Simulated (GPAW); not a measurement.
Mo:

```
CELL_PARAMETERS angstrom
-1.58381 1.58381 1.58381
1.58381 -1.58381 1.58381
1.58381 1.58381 -1.58381
ATOMIC_POSITIONS crystal
Mo 0.00000 0.00000 0.00000
```

| Property | Result |
| --- | --- |
| Program | GPAW 26.7.0 |
| Task | relaxation of cell and atoms |
| Functional | PBEsol |
| Potentials or basis | PAW data sets generated in the run's folder for this functional |
| Cutoff | 600 eV |
| Basis | pw |
| k mesh | 12 × 12 × 12 |
| Occupations | fermi-dirac, width 0.05 eV |
| Spin | no spin polarisation |

At the start: pressure -10.0 GPa; volume 15.89 Å³/atom.

Task: How do energy, volume and symmetry change on relaxing?

Result: Over 3 steps the energy falls by 19.1 meV/atom and the volume is 15.29 Å³/atom (-3.8 %); space group Im-3m (No. 229, to 0.05 Å).

Step by step:
```
step  energy change (eV)  largest force (eV/Å)  pressure (GPa)  volume (Å³)
   1              0.0000                0.0000           -9.96        15.89
   2             -0.0189                0.0000            1.08        15.23
   3             -0.0191                0.0000           -0.05        15.29
```

Final structure:
```yaml
crystal:
  lattice:
    - [-1.56368, 1.56368, 1.56368]
    - [1.56368, -1.56368, 1.56368]
    - [1.56368, 1.56368, -1.56368]
  atoms:
    - { symbol: Mo, position: [0.00000, 0.00000, 0.00000] }
```

Caveat: the real-space grid changes only in steps as the cell moves.

The PBEsol cell relaxation behind this took 23 s on one thread of Arm Neoverse V2. The host was shared, so the time is rough.
